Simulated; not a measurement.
**Calculated ⁷³Ge nuclear quadrupole resonance for GePd**

Cell: an entry of the Crystallography Open Database (COD) whose atoms were relaxed with PBE, the cell held.

```cif
data_GePd
_symmetry_space_group_name_H-M 'Pnma'
_symmetry_Int_Tables_number 62
_cell_length_a 5.7820
_cell_length_b 3.4810
_cell_length_c 6.2590
_cell_angle_alpha 90.000
_cell_angle_beta 90.000
_cell_angle_gamma 90.000
loop_
_atom_site_label
_atom_site_type_symbol
_atom_site_symmetry_multiplicity
_atom_site_Wyckoff_symbol
_atom_site_fract_x
_atom_site_fract_y
_atom_site_fract_z
Ge Ge 4 c 0.8171 0.7500 0.5754
Pd Pd 4 c 0.9935 0.7500 0.1886
```

One atom of each set is listed.

Computed with an electronic-structure code: DFT, PBE, plane waves and PAW, scalar-relativistic, 420 eV cutoff, Γ-centred 8×13×8 k-points, Fermi–Dirac smearing 0.05 eV.

⁷³Ge: I = 9/2, Q = -196.0 mb (year-2017 value). Static lattice, zero field.

Question: Predict the zero-field ⁷³Ge lines of each site.

Answer: For I = 9/2 and η = 0 the lines are |C_Q|/24 times 1, 2, 3 and 4; η shifts the lowest up most.

| site | atoms | V_zz (10²¹ V/m²) | C_Q (MHz) | η | line frequencies (MHz) |
| --- | --- | --- | --- | --- | --- |
| Ge | 4 | -6.10 | 28.9 | 0.17 | 1.49, 2.33, 3.59, 4.81 |

At this cell the PBE pressure is 7 GPa, so with PBE the cell would grow if it were relaxed. With no gap above 0.1 eV, as in a metal, the gradients can converge slowly in k. Without spin–orbit coupling (the program notes it for Pd) the gradients can shift by some per cent, and by up to a factor of two, as the program warns.

Timing: the run behind this (8 atoms in its input) took 5 min of wall time on one thread of Intel Xeon Platinum 8488C (Sapphire Rapids), with a peak memory of 1.5 GiB. The command was `dft run input.yaml --threads 1 --pin off --max-ram 3072MiB --backend cpu --events-out ev --progress --plain --runs-dir out`. The host was shared, and the program was a development build.
